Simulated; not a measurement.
# Sc (P6_3/mmc): further runs

Runs on Sc. Level: LDA. Tasks: single point, equation of state.

Program: an electronic-structure code. These are calculated values, not measurements. Logs are shortened: lines on timing, memory, paths and dates and some standing lists are left out, and cuts for length are marked.

## 1. The crystal as given

The structure is hexagonal, space group P6_3/mmc (No. 194). The conventional cell has a = 3.309 Å, b = 3.309 Å, c = 5.273 Å, α = 90.00°, β = 90.00°, γ = 120.00°. Sc (site symmetry -6m2) is surrounded by 12 Sc at 3.26 to 3.31 Å.

## 2. Single point, LDA, 23.50 Å³/atom (volume scaled by 0.94)

input.yaml

```yaml
crystal:
  lattice:
    - [3.2414504337, 0.0, 0.0]
    - [-1.6207252169, 2.8071784207, 0.0]
    - [0.0, 0.0, 5.1656514271]
  atoms:
    - { symbol: Sc, position: [0.6666666667, 0.3333333333, 0.75] }
    - { symbol: Sc, position: [0.3333333333, 0.6666666667, 0.25] }
hamiltonian:
  xc: lda
  pseudopotentials: { kind: paw }
kpoints:
  mp_grid: { grid: [9, 9, 5] }
scf:
  occupations: { method: fermi_dirac, width: 0.05 }
output:
  forces: true
  stress: true
  eigenvalues: true
```

Potentials or basis: built-in PAW.

Command:

```
$ dft run input.yaml --threads 2 --pin off --max-ram 5632MiB --backend cpu --events-out ev --progress --plain --runs-dir out
```

The program printed:

```text
Warning: RAYON_NUM_THREADS=2 ignored (pool sized by the plan → 2); use --threads N
Engine: dft, aarch64-unknown-linux-gnu
Pseudopotentials: kind: paw
Pseudopotential: Sc, paw, valence charge 11, recommended cutoff 420 eV (normal), Sc.paw
Functional definition: SPW92
  exchange = slater_x
  correlation = pw_c
Crystal: 2 atoms, lattice volume = 47.004 Å³
Basis set: ecut = 420 eV, 941 PW (Γ)
Bands: 15, of which v1, the nominal top of the filled ones, is band 11 counted from 1 (10 counted from 0)
Symmetry: 24 space group operations
Space group: P63/mmc (ITA 194), of the structure as read, at distance tolerance 3.6e-5 Å
k-points: 36 of 405
Non-local potential: Sc, projectors of the file, l = 0: 3, l = 1: 2, l = 2: 3, l = 3: 1
PAW form: soft (Blöchl's): semilocal exchange-correlation on the pseudo side does not see the compensation charge
PAW frozen core: Sc, regenerated for the run's functional, and the local potential with it (the file was generated under x = pbe(κ = 0.804, μ = 0.2195149727645171), c = pbe(β = 0.06672455060314922))
PAW one-centre angular grid: Sc, 590 points (default); XC on 64 Gauss nodes
Initial density: superposition of atomic densities (neutral atoms: chi_scale 0, normalization atom), corrected by the library's trained network
Initial wavefunctions: pseudopotential atomic-orbital guess
Functional: x = slater, c = lda
SCF iter   1: F=—  HF=-4178.022485 eV  |F-HF|=—  |Δ(HF+E_count)|=         —  Δρ=4.58e-3  dr2=4.80e-3  ethr=1.77e-3  ⟨swp⟩=3.7  Hψ=2326  notcnv=0
preconditioner: auto → none  [metal: Δε(μ)=0.028 eV  Ē_g=2.507 eV  σ=0.050 eV  W_gap=0.14  n_scr=8 (ndim 8)  ℏωp=13.3 eV  f_vac=0.000  D(μ)=4.33/eV (n_scr^D=54)  sad-step TF]
SCF iter   2: F=—  HF=-4178.021764 eV  |F-HF|=—  |Δ(HF+E_count)|=   7.21e-4  Δρ=2.49e-3  dr2=1.39e-3  ethr=2.18e-5  ⟨swp⟩=2.4  Hψ=1016  notcnv=0
SCF iter   3: F=—  HF=-4178.021958 eV  |F-HF|=—  |Δ(HF+E_count)|=   1.94e-4  Δρ=3.36e-4  dr2=2.86e-5  ethr=6.32e-6  ⟨swp⟩=1.6  Hψ=594  notcnv=0
SCF iter   4: F=—  HF=-4178.021954 eV  |F-HF|=—  |Δ(HF+E_count)|=   4.31e-6  Δρ=2.78e-5  dr2=3.04e-7  ethr=1.30e-7  ⟨swp⟩=2.9  Hψ=974  notcnv=0
iter 5 did not close the SCF: its close was put off for the readings that it lacked (scf_convergence_deferred on its scf_iter line)
SCF iter   5: F=-4178.021954 eV  HF=-4178.021954 eV  |F-HF|=3.59e-10  |Δ(HF+E_count)|=   5.16e-8  Δρ=5.14e-6  dr2=7.09e-9  ethr=1.38e-9  ⟨swp⟩=2.7  Hψ=891  notcnv=0
SCF iter   6: F=-4178.021954 eV  HF=-4178.021954 eV  |F-HF|=2.82e-11  |Δ(HF+E_count)|=   2.27e-9  Δρ=5.54e-7  dr2=1.04e-10  ethr=3.22e-11  ⟨swp⟩=1.2  Hψ=1655  notcnv=0
SCF 1 converged in 6 iterations: F = -4178.021954 eV  dr2 = 1.04e-10
SCF converged after 6 iterations
Free energy (F): -4178.021954 eV
Harris-Foulkes:  -4178.021954 eV  (|F-HF|=2.82e-11)
Internal energy: -4177.987010 eV  (E = F + TS)
E sigma→0 (E₀):  -4178.004482 eV
Entropy (-TS):   -0.034944 eV (-17.472 meV/atom)
Fermi energy:    9.534608 eV
--- Per-component energies (eV) ---
  E_band       = -324.841577
  E_kinetic    = 521.317788
  E_local      = -1653.783346  (includes V_loc(G=0)·N_el)
  E_nonlocal   = 174.240710
  E_hartree    = 562.199484
  E_xc         = -205.811283
  E_vxc        = -256.540836  (∫ρ·V_xc dr)
  E_paw        = -1820.112512  (= ΣΔE_a)
  E_vpaw       = -234.474417  (= ΣTr[D̂ρ^β])
  E_aug_tail   = 0.000018  (compensation charges beyond the density's cutoff)
  E_ewald      = -1756.647714
  E_core_change = 0.609846  (= ΣΔE_core)
  E_smearing   = -0.034944  (= −TS)
  E_closure    = -0.000000  (closes the sum)
  Σ components = -4178.021954   (vs F -4178.021954, Δ=0.00e0)
--- Forces (eV/Å), atoms counted from 1 ---
  atom   1  Sc     0.00000000     0.00000000     0.00000000
  atom   2  Sc    -0.00000000     0.00000000     0.00000000
  max |Σ_I F_I| component: 3.70e-17 eV/Å
--- Stress (GPa, compression-positive) ---
       -1.650092      -0.000000       0.000000
       -0.000000      -1.650092       0.000000
        0.000000       0.000000      -3.663951
  P = ⅓ Tr σ = -2.3214 GPa (-23.214 kbar)
--- Band table (eV; the first three rows and the last of 36) ---
  k-point 0: bands = ["-39.2650", "-39.1812", "-18.4077", "-17.9943", "-17.9943", "-17.9234", "-17.9234", "-17.9040", "4.3667", "7.7853", "10.1724", "11.1493", "11.1493", "11.2730", "11.5914"]
  k-point 1: bands = ["-39.2571", "-39.1893", "-18.3612", "-17.9875", "-17.9875", "-17.9538", "-17.9302", "-17.9302", "4.6388", "7.4334", "10.0739", "11.0591", "11.0591", "11.0969", "11.4481"]
  k-point 2: bands = ["-39.2362", "-39.2103", "-18.2381", "-18.0825", "-17.9699", "-17.9699", "-17.9480", "-17.9480", "5.4015", "6.4704", "10.2210", "10.6633", "11.0299", "11.0299", "11.1867"]
  k-point 35: bands = ["-39.1716", "-39.1716", "-18.2963", "-18.2963", "-18.2168", "-18.1676", "-17.9985", "-17.9985", "9.1074", "9.1234", "9.2750", "9.2750", "9.9599", "9.9599", "11.7536"]
```

Run time: 0.82 s. Hardware: 2 threads of Arm Neoverse V1, shared host; peak memory 0.3 GiB.

What came out:

| Item | Value |
| --- | --- |
| Free energy | -4178.0220 eV |
| Pressure | -2.3 GPa |
| Band gap on the k mesh | none (metal or under the smearing width) |

Caveat: the PAW data sets come from PBE, with cores solved anew for the run's functional, which leaves a small shift of forces and pressure.

## 3. Single point, LDA, 24.00 Å³/atom (volume scaled by 0.96)

Changes to input.yaml since step 2:

```diff
@@ -2,5 +2,5 @@
   lattice:
-    - [3.2414504337, 0.0, 0.0]
-    - [-1.6207252169, 2.8071784207, 0.0]
-    - [0.0, 0.0, 5.1656514271]
+    - [3.2642783016, 0.0, 0.0]
+    - [-1.6321391508, 2.8269479342, 0.0]
+    - [0.0, 0.0, 5.2020304526]
   atoms:
```

Potentials or basis: built-in PAW.

Command:

```
$ dft run input.yaml --threads 2 --pin off --max-ram 5632MiB --backend cpu --events-out ev --progress --plain --runs-dir out
```

Wall time 0.84 s (2 threads of Arm Neoverse V1, shared host); peak memory 0.3 GiB.

The run converged. Its results:

| Item | Value |
| --- | --- |
| Free energy | -4178.0040 eV |
| Pressure | -3.4 GPa |
| Band gap on the k mesh | none (metal or under the smearing width) |

Caveat: the PAW data sets come from PBE, with cores solved anew for the run's functional, which leaves a small shift of forces and pressure.

## 4. Single point, LDA, 24.50 Å³/atom (volume scaled by 0.98)

Changes to input.yaml since step 3:

```diff
@@ -2,5 +2,5 @@
   lattice:
-    - [3.2642783016, 0.0, 0.0]
-    - [-1.6321391508, 2.8269479342, 0.0]
-    - [0.0, 0.0, 5.2020304526]
+    - [3.2867912771, 0.0, 0.0]
+    - [-1.6433956386, 2.8464447429, 0.0]
+    - [0.0, 0.0, 5.2379076584]
   atoms:
@@ -19 +19,5 @@
   eigenvalues: true
+  write_density: true
+  write_potential: true
+  elf: true
+  volumetric_format: npy
```

Command:

```
$ dft run input.yaml --threads 2 --pin off --max-ram 5632MiB --backend cpu --events-out ev --progress --plain --runs-dir out
```

Run time: 1.1 s. Hardware: 2 threads of Arm Neoverse V1, shared host; peak memory 0.31 GiB.

The run converged. Its results:

| Item | Value |
| --- | --- |
| Free energy | -4177.9796 eV |
| Pressure | -4.4 GPa |
| Band gap on the k mesh | none (metal or under the smearing width) |

Caveat: the PAW data sets come from PBE, with cores solved anew for the run's functional, which leaves a small shift of forces and pressure.

## 5. Single point, LDA, 25.00 Å³/atom

Changes to input.yaml since step 4:

```diff
@@ -2,5 +2,5 @@
   lattice:
-    - [3.2867912771, 0.0, 0.0]
-    - [-1.6433956386, 2.8464447429, 0.0]
-    - [0.0, 0.0, 5.2379076584]
+    - [3.309, 0.0, 0.0]
+    - [-1.6545, 2.8656780611, 0.0]
+    - [0.0, 0.0, 5.2733]
   atoms:
@@ -19,5 +19 @@
   eigenvalues: true
-  write_density: true
-  write_potential: true
-  elf: true
-  volumetric_format: npy
```

Command:

```
$ dft run input.yaml --threads 2 --pin off --max-ram 5632MiB --backend cpu --events-out ev --progress --plain --runs-dir out
```

Wall time 0.84 s (2 threads of Arm Neoverse V1, shared host); peak memory 0.3 GiB.

Results (log left out):

| Quantity | Value |
| --- | --- |
| Free energy | -4177.9493 eV |
| Pressure | -5.3 GPa |
| Band gap on the k mesh | none (metal or under the smearing width) |

Caveat: the PAW data sets come from PBE, with cores solved anew for the run's functional, which leaves a small shift of forces and pressure.

## 6. Single point, LDA, 25.50 Å³/atom (volume scaled by 1.02)

Changes to input.yaml since step 5:

```diff
@@ -2,5 +2,5 @@
   lattice:
-    - [3.309, 0.0, 0.0]
-    - [-1.6545, 2.8656780611, 0.0]
-    - [0.0, 0.0, 5.2733]
+    - [3.3309145459, 0.0, 0.0]
+    - [-1.665457273, 2.8846566146, 0.0]
+    - [0.0, 0.0, 5.3082235343]
   atoms:
```

Potentials or basis: built-in PAW.

Command:

```
$ dft run input.yaml --threads 2 --pin off --max-ram 5632MiB --backend cpu --events-out ev --progress --plain --runs-dir out
```

Run time: 0.82 s. Hardware: 2 threads of Arm Neoverse V1, shared host; peak memory 0.31 GiB.

Results (log left out):

```
Free energy            : -4177.9137 eV
Pressure               : -6.1 GPa
Band gap on the k mesh : none (metal or under the smearing width)
```

Caveat: the PAW data sets come from PBE, with cores solved anew for the run's functional, which leaves a small shift of forces and pressure.

## 7. Single point, LDA, 26.00 Å³/atom (volume scaled by 1.04)

Changes to input.yaml since step 6:

```diff
@@ -2,5 +2,5 @@
   lattice:
-    - [3.3309145459, 0.0, 0.0]
-    - [-1.665457273, 2.8846566146, 0.0]
-    - [0.0, 0.0, 5.3082235343]
+    - [3.3525444672, 0.0, 0.0]
+    - [-1.6762722336, 2.9033886759, 0.0]
+    - [0.0, 0.0, 5.3426934842]
   atoms:
```

Command:

```
$ dft run input.yaml --threads 2 --pin off --max-ram 5632MiB --backend cpu --events-out ev --progress --plain --runs-dir out
```

Wall time 0.83 s (2 threads of Arm Neoverse V1, shared host); peak memory 0.31 GiB.

Results (log left out):

```yaml
Free_energy: -4177.8731 eV
Pressure: -6.9 GPa
Band_gap_on_the_k_mesh: none (metal or under the smearing width)
```

Caveat: the PAW data sets come from PBE, with cores solved anew for the run's functional, which leaves a small shift of forces and pressure.

## 8. Single point, LDA, 26.50 Å³/atom (volume scaled by 1.06)

Changes to input.yaml since step 7:

```diff
@@ -2,5 +2,5 @@
   lattice:
-    - [3.3525444672, 0.0, 0.0]
-    - [-1.6762722336, 2.9033886759, 0.0]
-    - [0.0, 0.0, 5.3426934842]
+    - [3.3738988294, 0.0, 0.0]
+    - [-1.6869494147, 2.921882096, 0.0]
+    - [0.0, 0.0, 5.3767242965]
   atoms:
```

Command:

```
$ dft run input.yaml --threads 2 --pin off --max-ram 5632MiB --backend cpu --events-out ev --progress --plain --runs-dir out
```

Wall time 0.83 s (2 threads of Arm Neoverse V1, shared host); peak memory 0.31 GiB.

Results (log left out):

| Property | Result |
| --- | --- |
| Free energy | -4177.8282 eV |
| Pressure | -7.5 GPa |
| Band gap on the k mesh | none (metal or under the smearing width) |

Caveat: the PAW data sets come from PBE, with cores solved anew for the run's functional, which leaves a small shift of forces and pressure.

## 9. Equation of state, LDA

Potentials or basis: built-in PAW.

No new run: the results of the series are fitted here.

What came out:

- Equilibrium volume: 22.57 Å³/atom (rough: see the caveat)
- Bulk modulus at fixed shape and positions: 62 GPa (rough)

Energy against volume, from the lowest point:
```tsv
volume (Å³/atom)	energy (meV/atom)
23.502	0.00
24.002	8.97
24.502	21.17
25.002	36.32
25.502	54.15
26.002	74.41
26.502	96.88
```

Caveat: the minimum lies near or beyond the end of the volumes run; the cell was scaled at fixed shape and fractional positions, which overstates the stiffness of a crystal with free parameters, most of all of layers and chains.
